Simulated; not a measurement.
## AlP: energy along a strain

AlP, P6_3mc, a = 3.888 Å, c = 6.381 Å. This isn't the usual stable structure of the compound. The program: PBE, PAW, 420 eV, Γ-centred 12×12×4 mesh on 4 atoms, Gaussian smearing 0.05 eV; no spin polarisation. Cell vectors (Å): 3.888 0.000 0.000; -1.944 3.367 0.000; 0.000 0.000 6.381. The cell is strained by x per cent times the pattern (1 -1 0 0 0 0) in the order xx yy zz yz xz xy (engineering shears), with fractional coordinates held. y is the free energy over the start, V0 = 20.879 Å³/atom.

```
x (%) y (meV/atom)
-2.00             ?
-1.50          4.02
-1.00          1.79
-0.50          0.45
 0.00          0.00
 0.50          0.45
 1.00          1.80
 1.50          4.06
 1.75          5.54
 2.00          7.24
```

**Question.** Fit y = c2 x² + c3 x³ to the other rows, get the stiffness along the pattern, and predict the missing energy.

**Answer.** Least squares on the rows shown. y = 1.796 x² + 0.006678 x³. The clamped-ion stiffness p·C·p = 2 × 17.96 eV × 160.2 / 20.879 Å³ = 276 GPa. At x = -2.00 the fit asked for gives 7.13 meV/atom. The run gave 7.14 meV/atom, so the fit is 0.01 meV/atom too low, a small miss on the scale of the series.

Cost: 10 runs of about 1.5 core-minutes in all, on Intel Xeon Platinum 8488C (Sapphire Rapids) (shared hosts).